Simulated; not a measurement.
Runs of the program on Te2Pd (Merenskyite). Symmetry: P-3m1, No. 164, trigonal system. The conventional cell has a = 4.037 Å, b = 4.037 Å, c = 5.126 Å, α = 90.00°, β = 90.00°, γ = 120.00°. Te (site symmetry 3m) is surrounded by 3 Pd at 2.66 Å. Pd (site symmetry -3m) has 6 Te at 2.66 Å as nearest neighbours.

```csv
level,k mesh,cutoff (eV),points for each segment of the path,mesh quality,gap on the mesh (eV),pressure (GPa),largest force (eV/Å)
BLYP,8 × 8 × 5,420,14,not flagged,none,13.2,1.26
r2SCAN,8 × 8 × 5,500,14,not flagged,none,5.7,(a)
RPBE,8 × 8 × 5,420,14,not flagged,none,9.0,(b)
HSE03,4 × 4 × 3,420,4,coarse,none,4.2,0.42
HSEsol,4 × 4 × 3,420,4,coarse,none,1.1,0.23
```

Alike in all rows: task band structure; potentials or basis built-in PAW; no spin polarisation; cell as given; smearing fermi-dirac 0.05 eV.

Q: Estimate the missing entries.

A: (a) 0.84; (b) 1.03.

Caveats: some runs use coarse meshes; spin-orbit coupling is left out, which moves the levels of the heavy elements; the cell's inner coordinates are idealised or old, which leaves forces on the atoms; the PAW data sets come from PBE, with cores solved anew for the run's functional, which leaves a small shift of forces and pressure; the thresholds are loose for stress (some runs).

A k mesh can miss the band edges, and the runs leave out spin-orbit coupling on Pd, Te.

A gap of «none» marks a metal or a gap under the smearing width.

Runs at the PBE level aren't shown here.

Wall times with 3 atoms in the input: BLYP band structure, 23 s; RPBE band structure, 27 s; r2SCAN band structure, 30 s; HSE03 band structure, 7.2 min; HSEsol band structure, 7.5 min. They ran on 2 threads of Intel Xeon at 2.5 GHz (Skylake/Cascade Lake). Each time covers all that its run computed. The hosts were shared, and the program was a development build.
